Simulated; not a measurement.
## Li₄Ca₃Si₂N₆, one structure, two calculations

Cell: a Materials Project structure (computed, not necessarily an observed phase).

```cif
data_Li4Ca3Si2N6
_symmetry_space_group_name_H-M 'C2/m'
_symmetry_Int_Tables_number 12
_cell_length_a 5.8192
_cell_length_b 9.7549
_cell_length_c 5.9988
_cell_angle_alpha 90.000
_cell_angle_beta 90.489
_cell_angle_gamma 90.000
loop_
_atom_site_label
_atom_site_type_symbol
_atom_site_symmetry_multiplicity
_atom_site_Wyckoff_symbol
_atom_site_fract_x
_atom_site_fract_y
_atom_site_fract_z
Li Li 8 j 0.6395 0.6755 0.8737
Ca5 Ca 4 h 0.5000 0.8152 0.5000
Ca7 Ca 2 b 0.5000 0.0000 0.0000
Si Si 4 i 0.1190 0.0000 0.3308
N10 N 8 j 0.7844 0.1493 0.7908
N11 N 4 i 0.1925 0.0000 0.6329
```

One atom of each set is listed; the run and its k-mesh use a cell of 15 atoms with edges of 5.68, 5.68, 6.00 Å.

First run. All values are calculated (DFT, PBE, plane waves and PAW, scalar-relativistic, 420 eV cutoff, Γ-centred 6×6×5 k-points, Fermi–Dirac smearing 0.02 eV), not measured.

```tsv
site	V_zz (10²¹ V/m²)	η
Li	0.21	0.39
Ca5	-5.21	0.47
Ca7	-5.26	0.86
Si	-3.67	0.98
N10	-0.97	0.69
N11	-1.80	0.18
```

Second run. The same atoms and settings, except that the functional is r2SCAN and the cutoff is 500 eV.

Q: Given the first result, estimate the second.

A: 

```
site   V_zz     η  change of V_zz
  Li   0.22  0.40           +0.01
 Ca5  -5.32  0.48           -0.11
 Ca7  -5.47  0.82           -0.21
  Si  -3.72  0.98           -0.05
 N10  -1.00  0.70           -0.03
 N11  -1.92  0.14           -0.12
```

The largest change of V_zz is on Ca7, from -5.26 to -5.47. In per cent, |V_zz| changes by +2 to +4 on Ca, +1 on Si, +4 to +7 on N (all sites that start above 0.5).

With these PAW files V_zz is typically within 2 to 3 % of all-electron values, but misses above 10 % occur on Li.
For the second run: The largest force is 0.3 eV/Å, so the atoms aren't at the calculated equilibrium and relaxing them would move these values.

Run times: of two timed runs behind this (inputs of 15 atoms), the shorter took 47 s of wall time and the longer 92 s, on one thread of Arm Neoverse V1. Launch command: `dft run input.yaml --threads 1 --pin off --max-ram 2560MiB --backend cpu --events-out ev --progress --plain --runs-dir out`. The hosts were shared with other jobs. The program was a development build.
